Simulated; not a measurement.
**Does relaxation matter for the field gradients of Rb2TiSi3O9?**

Start: a measured structure from the Crystallography Open Database (COD), taken as it stands.

```cif
data_Rb2TiSi3O9
_symmetry_space_group_name_H-M 'P6_3/m'
_symmetry_Int_Tables_number 176
_cell_length_a 6.8960
_cell_length_b 6.8960
_cell_length_c 9.9430
_cell_angle_alpha 90.000
_cell_angle_beta 90.000
_cell_angle_gamma 120.000
loop_
_atom_site_label
_atom_site_type_symbol
_atom_site_symmetry_multiplicity
_atom_site_Wyckoff_symbol
_atom_site_fract_x
_atom_site_fract_y
_atom_site_fract_z
Rb Rb 4 f 0.3333 0.6667 0.0607
Ti Ti 2 b 0.0000 0.0000 0.0000
Si Si 6 h 0.3791 0.2399 0.2500
O13 O 6 h 0.4956 0.0898 0.2500
O19 O 12 i 0.2504 0.2111 0.1150
```

One atom of each set is listed.

Level of theory: DFT, PBE, plane waves and PAW, scalar-relativistic, 420 eV cutoff, Γ-centred 4×4×3 k-points, Fermi–Dirac smearing 0.02 eV.

The largest force at the start is 2.1 eV/Å. Relaxing the ions at fixed cell moves them by 0.077 Å at most (atom 27, O) and 0.056 Å rms. End positions:

Rb (0.3333, 0.6667, 0.0583)
Ti (0.0000, 0.0000, 0.0000)
Si (0.3779, 0.2444, 0.2500)
O13 (0.4915, 0.0820, 0.2500)
O19 (0.2455, 0.2180, 0.1120)

```json
{"site": "Rb", "moved (Å)": "0.024", "first shell before": "12 O at 2.95–3.43 Å; also 1 Rb at 3.76 Å", "first shell after": "12 O at 2.89–3.43 Å; also 1 Rb at 3.81 Å", "V_zz before (10²¹ V/m²)": "6.12", "η before": "0.00"}
{"site": "Ti", "moved (Å)": "0.000", "first shell before": "6 O at 1.97 Å", "first shell after": "6 O at 1.96 Å", "V_zz before (10²¹ V/m²)": "-1.28", "η before": "0.00"}
{"site": "Si", "moved (Å)": "0.036", "first shell before": "4 O at 1.57–1.68 Å", "first shell after": "4 O at 1.61–1.67 Å", "V_zz before (10²¹ V/m²)": "4.50", "η before": "0.64"}
{"site": "O13", "moved (Å)": "0.046", "first shell before": "2 Si at 1.60–1.68 Å, angle 136°", "first shell after": "2 Si at 1.66–1.67 Å, angle 134°", "V_zz before (10²¹ V/m²)": "7.47", "η before": "0.29"}
{"site": "O19", "moved (Å)": "0.077", "first shell before": "1 Si at 1.57 Å, 1 Ti at 1.97 Å, angle 145°", "first shell after": "1 Si at 1.61 Å, 1 Ti at 1.96 Å, angle 143°", "V_zz before (10²¹ V/m²)": "4.95", "η before": "0.12"}
```

Task: How do the gradients change?

Result: 

| site | V_zz after | η after | change of V_zz |
| --- | --- | --- | --- |
| Rb | 6.90 | 0.00 | +0.78 |
| Ti | -0.78 | 0.00 | +0.50 |
| Si | 3.43 | 0.89 | -1.07 |
| O13 | 7.93 | 0.40 | +0.46 |
| O19 | 5.62 | 0.11 | +0.67 |

The largest change of V_zz is on Si, from 4.50 to 3.43. In per cent, |V_zz| changes by +13 on Rb, -39 on Ti, -24 on Si, +6 to +13 on O (all sites that start above 0.5). Where |V_zz| stays above 0.1, η moves most on Si, from 0.64 to 0.89.

Without spin–orbit coupling (the program notes it for Rb) the gradients can shift by some per cent, and by up to a factor of two, as the program warns.

Of two timed runs behind this (inputs of 30 atoms), the shorter took 48 s of wall time and the longer 2.8 min, on one thread of Arm Neoverse V1. Launch command: `dft run input.yaml --threads 1 --pin off --max-ram 3072MiB --backend cpu --events-out ev --progress --plain --runs-dir out`. The hosts were shared, and the program was a development build.
